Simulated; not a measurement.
# Ti2O: the effect of functional

The system is Ti2O.

```
Ti O
1.0
     2.97666    0.00000    0.00000
    -1.48833    2.57786    0.00000
     0.00000    0.00000    4.80544
Ti O
2 1
Direct
  0.33333 0.66667 0.72126
  0.66667 0.33333 0.27874
  0.00000 0.00000 0.00000
```

The cell isn't the ideal one: volume scaled by 1.06.

Alike in all runs:

| Quantity | Value |
| --- | --- |
| Program | unnamed code |
| Task | single point |
| Potentials or basis | all-electron LAPW, scalar-relativistic |
| Basis error allowed | 0.002 eV/atom |
| k mesh | 10 × 10 × 6 |
| Occupations | fermi-dirac, width 0.05 eV |
| Spin | no spin polarisation |

| functional | cutoff | pressure (GPa) | largest force (eV/Å) |
| --- | --- | --- | --- |
| LDA | 305 eV (chosen from the basis error) | -12.4 | 1.39 |
| PBEsol | 307 eV (chosen from the basis error) | ? | ? |
| r2SCAN | 307 eV (chosen from the basis error) | -3.2 | 1.01 |

**Question.** What does the run with functional PBEsol give?

**Answer.** Pressure -6.8 GPa; largest force 1.27 eV/Å.

Caveats: forces of over 1 eV/Å show positions far from the minimum, so gaps and moduli don't describe the material at rest.

Wall time of the runs with 3 atoms in the input: LDA single point, 13 s; r2SCAN single point, 14 s; PBEsol single point, 15 s. They ran on 2 threads of Arm Neoverse V1. The times give a sense of scale, and aren't a controlled comparison. The hosts were shared with other jobs. The program was a development build.
